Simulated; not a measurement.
# HgMoO$_{4}$, a database entry at a rescaled volume

```
CELL_PARAMETERS angstrom
5.69255 3.05517 0.00000
5.69255 -3.05517 0.00000
1.97107 0.00000 -4.81314
ATOMIC_POSITIONS crystal
O 0.18880 0.00760 0.96800
O 0.99240 0.81120 0.53200
O 0.81120 0.99240 0.03200
O 0.00760 0.18880 0.46800
O 0.47820 0.75000 0.53120
O 0.25000 0.52180 0.96880
O 0.52180 0.25000 0.46880
O 0.75000 0.47820 0.03120
Mo 0.18801 0.81199 0.75000
Mo 0.81199 0.18801 0.25000
Hg 0.50000 0.00000 0.00000
Hg 0.00000 0.50000 0.50000
```

Single point with r2SCAN, no spin polarisation. Cutoff 500 eV, PAW datasets, 5×5×5 Γ-centred k mesh, fermi-dirac filling (width 0.1 eV).

Q: Which atom feels the largest force, and which way?

A: The largest is on Mo9 (and as large on other atoms): 0.78 eV/Å, components (0.00, 0.78, 0.00). It makes 52° with the line to a nearest neighbour, O6 at 1.74 Å.

Q: Which orbitals make up the band edges?

A: Within 0.7 eV of the edges, the states project mainly on O p (85 %) below the gap and on Mo d (48 %), O p (24 %) and Hg s (18 %) above it.

Q: Is there a gap, and of what kind?

A: The gap is 2.52 eV, indirect (the least direct gap found is 2.72 eV). A semilocal functional usually gives too small a gap.

Q: What is the formation energy?

A: -1.57 eV an atom against the elements' usual phases (free molecules for gases, crystals otherwise, with no correction for O₂ or N₂), so it is bound against them; other compounds may still compete. Relaxing would lower it.

Q: What do density and ELF say about some of the short contacts?

A: O–Mo at 1.74 Å: least valence density 1.66 e/Å³ and ELF 0.37 there. O–Hg at 2.04 Å: least valence density 0.79 e/Å³ and ELF 0.21 there. Both are smooth PAW fields, read partly inside the augmentation spheres.

Q: Give the Bader charges.

A: Bader charges in e: Hg +1.18, Mo +2.78, O -1.08 to -0.90. In the mean Mo gives up most and O takes most.

Q: What does the stress say?

A: The pressure is -3.7 GPa (compression positive), so with the atoms held at these fractions the cell would first shrink. The principal stresses -4.5, -3.5, -2.9 GPa differ, so its shape would change too.

Origin: a database entry at a rescaled volume. Caveats: no spin-orbit coupling, which can shift this gap by tenths of an eV.

Time and hardware: the run behind this (12 atoms in its input) took 3.1 min of wall time on one thread (processor not recorded). The program was a development build.
